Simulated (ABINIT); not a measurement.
Crystal: LaBi.

```
CELL_PARAMETERS angstrom
0.00000 3.28250 3.28250
3.28250 0.00000 3.28250
3.28250 3.28250 0.00000
ATOMIC_POSITIONS crystal
Bi 0.50000 0.50000 0.50000
La 0.00000 0.00000 0.00000
```

Base run:

```yaml
Program: ABINIT 10.8.3 (patched build)
Functional: PW91
Potentials_or_basis: JTH PAW PBE v2.0
Cutoff: 680 eV
k_mesh: 7 × 7 × 7
Occupations: fermi-dirac, width 0.05 eV
Spin: no spin polarisation
```

Its results: band gap on the k mesh none (metal or under the smearing width); pressure 2.0 GPa.

Task: After a change of settings the same cell gave: band gap on the k mesh none (metal or under the smearing width); pressure 5.0 GPa. Which change was it?
A. functional from PW91 to RPBE
B. functional from PW91 to rPW86PBE
C. functional from PW91 to PBE; k mesh from 7 × 7 × 7 to 4 × 4 × 4
D. functional from PW91 to LDA; potentials or basis from JTH PAW PBE v2.0 to JTH PAW LDA v2.0 sp; valence electrons from 26 to 16

Result: B.

Caveats: the PAW data sets were made with another functional, which shifts forces and pressure a little; spin-orbit coupling is left out, which moves the levels of the heavy elements.

Timing: 11 timed runs behind this (inputs of 2 atoms) took 18 s to 6.6 min of wall time each (median 4.5 min), on one thread of Arm Neoverse V2. Of these: PBE single point (2 runs), 18 to 28 s each; LDA band structure, 3.2 min; RPBE band structure, 4.3 min; rPW86PBE band structure, 6.6 min. This isn't a like-for-like benchmark. The hosts were shared with other jobs.
